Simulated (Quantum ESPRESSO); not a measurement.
Runs of Quantum ESPRESSO 7.5 on TaIn2Se2. The cell holds a slab with vacuum, 5 atoms: a = 3.441 Å, b = 3.441 Å, c = 24.348 Å, α = 90.00°, β = 90.00°, γ = 120.00°. 

```tsv
level	form of the LDA correlation	gap on the mesh (eV)	largest force (eV/Å)	work function (eV)
rev-vdW-DF2	-	none	0.34	3.72
PW91	-	none	0.45	3.57
AM05	-	none	(b)	(c)
PBEsol	-	none	0.34	3.63
RPBE	-	none	(d)	(a)
revPBE	-	none	0.62	3.38
LDA	PZ81	none	0.41	3.87
PBE	-	none	0.47	3.52
```

Alike in all rows: task work function; potentials or basis SG15 PBE 1.2; no spin polarisation; cell as given; k mesh 7 × 7 × 1; cutoff (eV) 1020; smearing fermi-dirac 0.05 eV.

Question: Fill in the values left out.

Answer: (a) 3.36; (b) 0.30; (c) 3.51; (d) 0.66.

Caveats: the potentials were made for another functional, which shifts forces and pressure (some runs).

A k mesh can miss the band edges, and the runs leave out spin-orbit coupling on In, Se, Ta.

A gap of «none» marks a metal or a gap under the smearing width.

Cost: 8 timed runs behind this took 92 s to 4.9 min of wall time each (median 1.7 min), on 2 MPI ranks of Arm Neoverse V2. The hosts were shared, so the times are rough.
